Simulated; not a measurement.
Runs of the program on In2Au. Symmetry: Fm-3m, No. 225, cubic system. Conventional cell: a = 6.502 Å, b = 6.502 Å, c = 6.502 Å, α = 90.00°, β = 90.00°, γ = 90.00°. Au (site symmetry m-3m) has 8 In at 2.82 Å as nearest neighbours. Around In (site symmetry -43m) lie 4 Au at 2.82 Å.

| task | level | potentials or basis | spin | k mesh | cutoff (eV) | basis error allowed | pressure (GPa) | V0 of scaled cells (Å³/atom) | B0 (GPa) |
| --- | --- | --- | --- | --- | --- | --- | --- | --- | --- |
| equation of state | PBEsol | all-electron LAPW, scalar-relativistic | off | 7 × 7 × 7 | - | 0.001 eV/atom | - | (a) | 61 |
| band structure | PBEsol | all-electron LAPW, non-relativistic | off | 7 × 7 × 7 | 240 | 0.002 eV/atom | 8.7 | - | - |
| band structure | PBEsol | all-electron LAPW, inner shells corrected to Dirac's equation | off | 7 × 7 × 7 | 240 | 0.002 eV/atom | 1.5 | - | - |
| band structure | LDA | all-electron LAPW, scalar-relativistic | off | 7 × 7 × 7 | 240 | 0.002 eV/atom | -0.8 | - | - |
| equation of state | LDA | all-electron LAPW, scalar-relativistic | off | 7 × 7 × 7 | - | 0.002 eV/atom | - | (b) | 70 |
| band structure | PBEsol | all-electron LAPW, scalar-relativistic | off | 7 × 7 × 7 | 240 | 0.002 eV/atom | 1.5 | - | - |
| band structure | PBEsol | all-electron LAPW, relativistic spinors | SOC, no magnetisation | 5 × 5 × 5 | 240 | 0.002 eV/atom | 0.6 | - | - |
| band structure | PBEsol | all-electron PAW datasets made for the crystal | off | 7 × 7 × 7 | 260 | - | 1.5 | - | - |

Alike in all rows: cell as given; smearing fermi-dirac 0.05 eV.

Question: Fill in the values left out.

Answer: (a) 23.44; (b) 22.65.

Caveats: relativity is left out, which matters for the heavier elements (some runs); the k mesh is thin for a metal, which can move the energy by tens of meV per atom (some runs).

Not every run made on this cell is shown here.

Wall-clock times with 3 atoms in the input: PBEsol band structure (4 runs), 18 to 20 s each; LDA band structure, 20 s; LDA equation of state, 50 s; PBEsol equation of state, 74 s; PBEsol band structure with spin-orbit coupling, 87 s. They ran on 2 threads of various Arm Neoverse and Intel Xeon processors. Launch command of the longest: `dft run input.yaml --threads 2 --pin off --max-ram 8192MiB --backend cpu --events-out ev --progress --plain --runs-dir out`. Each time covers all that its run computed. The hosts were shared, so the times are rough. The program was a development build.
